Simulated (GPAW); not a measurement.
Runs of GPAW 26.7.0 on Se. Symmetry: P3_121, No. 152, trigonal system. Conventional cell: a = 4.366 Å, b = 4.366 Å, c = 4.954 Å, α = 90.00°, β = 90.00°, γ = 120.00°. Se (site symmetry 2) has 2 Se at 2.37 Å as nearest neighbours. 

```tsv
task	level	potentials or basis	cell	optimizer	fmax	max steps	convergence	band path	gap on the mesh (eV)	pressure (GPa)	relaxed volume (Å³/atom)	largest force (eV/Å)
relaxation of cell and atoms	revPBE+D3(BJ)	the program's PAW data sets (release 1.2.1) made for this functional, pw	relaxed	BFGS	0.02 eV/Å	60	density=1e-05 forces=0.0001	-	0.88	-0.1	23.28	0.02
relaxation of cell and atoms	revPBE+D4	the program's PAW data sets (release 1.2.1) made for this functional, pw	relaxed	BFGS	0.02 eV/Å	60	density=1e-05 forces=0.0001	-	0.88	0.0	(b)	0.01
band structure	r2SCAN	GPAW PAW data sets (gpaw-data 1.2.1), pw	as given	-	-	-	-	GMKGALHA,LM,KH	1.45	1.3	-	0.05
band structure	BLYP	PAW data sets generated in the run's folder for this functional, pw	as given	-	-	-	-	GMKGALHA,LM,KH	(c)	(a)	-	0.69
```

Alike in all rows: no spin polarisation; k mesh 7 × 7 × 6; cutoff (eV) 600; smearing fermi-dirac 0.05 eV.

Problem. Estimate the missing entries.

Solution. (a) 6.2; (b) 23.27; (c) 1.22.

Caveats: the real-space grid changes only in steps as the cell moves (some runs); an odd mesh through Γ misses points on the zone boundary, where band edges often lie (some runs); the volume moved by -15 % from the deposited cell, more than functionals usually miss (some runs); the mesh misses the band edges, which the band path finds closer together (some runs); the PAW data sets were made with another functional, which shifts forces and pressure a little (some runs).

A k mesh can miss the band edges, and the runs leave out spin-orbit coupling on Se.

Runs at the PBE level aren't shown here.

Wall time of the runs with 3 atoms in the input: BLYP band structure, 2.2 min; r2SCAN band structure, 8.6 min; revPBE+D3(BJ) cell relaxation, 15 min; revPBE+D4 cell relaxation, 15 min. They ran on one thread of Arm Neoverse V1. This isn't a like-for-like benchmark. The hosts were shared with other jobs, which can slow a run.
